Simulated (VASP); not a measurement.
# Ti3AlC: relaxation of cell and atoms with vdW-DF-cx

Crystal: Ti3AlC.

```
CELL_PARAMETERS angstrom
4.16994 0.00000 0.00000
0.00000 4.16994 0.00000
0.00000 0.00000 4.16994
ATOMIC_POSITIONS crystal
Ti 0.00000 0.50000 0.50000
Ti 0.50000 0.00000 0.50000
Ti 0.50000 0.50000 0.00000
Al 0.00000 0.00000 0.00000
C 0.50000 0.50000 0.50000
```

The cell comes from a database or a generator and needn't be the stable form of this composition.

| Property | Result |
| --- | --- |
| Program | VASP 6.6.1 |
| Task | relaxation of cell and atoms |
| Functional | vdW-DF-cx |
| Potentials or basis | VASP PAW PBE potentials, release 64 (Ti_sv, Al, C) |
| Cutoff | 600 eV |
| k mesh | 5 × 5 × 5 |
| Occupations | fermi-dirac, width 0.05 eV |
| Spin | no spin polarisation |
| Further INCAR settings | ALGO = Normal; EDIFF = 1e-06; IBRION = 2; EDIFFG = -0.005; NSW = 40; ISIF = 3 |

```
Relaxed volume                         : 14.32 Å³/atom
Relaxed cell                           : a = 4.152 Å, b = 4.152 Å, c = 4.152 Å, α = 90.00°, β = 90.00°, γ = 90.00°
Space group after relaxing (to 0.05 Å) : Pm-3m (No. 221)
Energy gained by relaxing              : 1.2 meV/atom
Ionic steps                            : 3
Pressure after relaxing                : 0.0 GPa
Band gap on the k mesh                 : none (metal or under the smearing width)
```

The path:
```csv
step,energy change (eV),largest force (eV/Å),pressure (GPa),volume (Å³)
1,0.0000,0.0000,-2.01,72.51
2,0.0007,0.0000,2.27,70.62
3,-0.0059,0.0000,0.02,71.58
```

Final structure:
```
Ti Al C
1.0
     4.15197    0.00000    0.00000
     0.00000    4.15197    0.00000
     0.00000    0.00000    4.15197
Ti Al C
3 1 1
Cartesian
  0.0000 2.0760 2.0760
  2.0760 0.0000 2.0760
  2.0760 2.0760 0.0000
  0.0000 0.0000 0.0000
  2.0760 2.0760 2.0760
```

Levels at points of the mesh, in eV from the Fermi level:
```csv
k point,band 19,band 20,band 21,band 22,band 23,band 24,band 25
"(0.00, 0.00, 0.00)",-1.86,-1.57,-1.57,-1.57,1.34,1.34,1.34
```

Run time: 4.2 min on 1 thread of Intel(R) Xeon(R) Platinum 8488C (Sapphire Rapids), on a shared host, peak memory 0.47 GiB.

Caveat: the PAW data sets were made with another functional, which shifts forces and pressure a little.
